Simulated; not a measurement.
TaS2:

```
CELL_PARAMETERS angstrom
1.66881 0.96349 6.32841
-1.66881 0.96349 6.32841
0.00000 -1.92698 6.32841
ATOMIC_POSITIONS crystal
Ta 0.16675 0.16675 0.16675
S 0.41845 0.41845 0.41845
S 0.58181 0.58181 0.58181
```

Measurements of this composition are mostly on another form, of space group No. 194.

* Program: an electronic-structure code
* Task: relaxation of cell and atoms
* Functional: PBE
* Dispersion: D3(BJ)
* Potentials or basis: built-in PAW
* Cutoff: 420 eV (not typed: the program's choice for these potentials)
* k mesh: 9 × 9 × 9
* Occupations: fermi-dirac, width 0.05 eV
* Spin: no spin polarisation

At the start: volume 20.35 Å³/atom.

How do energy, volume and symmetry change on relaxing?

It ends after 7 steps and the volume is 18.75 Å³/atom (-7.8 %); space group R3m (No. 160, to 0.05 Å).

Step by step:
```
step  energy change (eV)  largest force (eV/Å)  volume (Å³)
   1              0.0000                0.1932        61.05
   2             -0.0314                0.0095        58.54
   3             -0.0429                0.0173        56.81
   4             -0.0441                0.0393        56.02
   5             -0.0443                0.0293        56.22
   6             -0.0443                0.0005        56.26
   7             -0.0438                0.0005        56.26
```

Final structure:
```
CELL_PARAMETERS angstrom
1.65090 0.95315 5.95891
-1.65090 0.95315 5.95891
0.00000 -1.90629 5.95891
ATOMIC_POSITIONS crystal
Ta 0.16667 0.16667 0.16667
S 0.41260 0.41260 0.41260
S 0.58773 0.58773 0.58773
```

Caveat: the plane-wave basis is chosen anew once the cell has moved, so the energies of steps on either side of that aren't comparable; pairwise dispersion overbinds metals, which lowers pressure and volume.

Time and hardware: a run of the PBE+D3(BJ) cell relaxation behind this (3 atoms in its input) took 45 s of wall time on one thread of Intel Xeon at 2.3 GHz, with a peak memory of 0.44 GiB. Command: `dft run input.yaml --threads 1 --pin off --max-ram 3584MiB --backend cpu --events-out ev --progress --plain --runs-dir out`. The host was shared with other jobs. The program was a development build.
